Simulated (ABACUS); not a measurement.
Set up this calculation in ABACUS 3.10.1, as the native input.

* Task: single point
* Functional: LDA
* Potentials or basis: GBRV ultrasoft 1.5 LDA
* Cutoff: 544 eV
* Density cutoff: 4354 eV
* Basis: plane waves
* k mesh: 6 × 6 × 2
* Occupations: fermi-dirac, width 0.05 eV
* Spin: no spin polarisation
* Radial cutoff of the potentials (pseudo_rcut): 10 bohr
* SCF threshold on the density: 1e-08
* Max SCF steps: 100
* Eigensolver: dav
* Mixing: broyden
* Mixing share: 0.7
* Symmetry key: 1
* Bands: 39

The system is HgS.

```
CELL_PARAMETERS angstrom
4.14500 0.00000 0.00000
-2.07250 3.58968 0.00000
0.00000 0.00000 9.49600
ATOMIC_POSITIONS crystal
Hg 0.28020 0.28020 0.00000
Hg 0.00000 0.71980 0.33333
Hg 0.71980 0.00000 0.66667
S 0.51110 0.51110 0.50000
S 0.00000 0.48890 0.83333
S 0.48890 0.00000 0.16667
```

Measurements of this composition are mostly on another form, of space group No. 152.

One way to write it, as run:

INPUT

```
INPUT_PARAMETERS
suffix              HgS
calculation         scf
basis_type          pw
pseudo_dir          ./
latname             hexagonal
symmetry            1
dft_functional      pz
ecutwfc             40
pseudo_rcut         10
nspin               1
nbands              39
ks_solver           dav
smearing_method     fd
smearing_sigma      0.00367493
scf_thr             1e-08
scf_nmax            100
mixing_type         broyden
mixing_beta         0.7
cal_force           1
cal_stress          1
ecutrho             320
out_chg             1
kpar                4
```

STRU

```
ATOMIC_SPECIES
Hg 200.5920 hg_lda_v1.uspp.F.UPF
S 32.0600 s_lda_v1.4.uspp.F.UPF

LATTICE_CONSTANT
7.8329147866

LATTICE_PARAMETERS
2.2909529554

ATOMIC_POSITIONS
Direct

Hg
0.0
3
0.2802000000 0.2802000000 0.0000000000 1 1 1
0.0000000000 0.7198000000 0.3333333333 1 1 1
0.7198000000 0.0000000000 0.6666666667 1 1 1

S
0.0
3
0.5111000000 0.5111000000 0.5000000000 1 1 1
0.0000000000 0.4889000000 0.8333333333 1 1 1
0.4889000000 0.0000000000 0.1666666667 1 1 1
```

KPT

```
K_POINTS
0
Gamma
6 6 2 0 0 0
```

Potentials or basis: GBRV ultrasoft 1.5 LDA, plane waves.

The run is started by

```bash
$ OMP_NUM_THREADS=1 mpirun -np 4 abacus > log
```

It gave:

| Quantity | Value |
| --- | --- |
| Pressure | -1.6 GPa |
| Largest force | 0.070 eV/Å |
| Band gap on the k mesh | 1.34 eV, direct |

Caveat: spin-orbit coupling is left out, which moves the levels of the heavy elements.

It took 2.8 min on 4 MPI ranks on Intel(R) Xeon(R) Processor @ 2.50GHz (Skylake/Cascade Lake), with other jobs on the host, peak memory 1.6 GiB a rank.
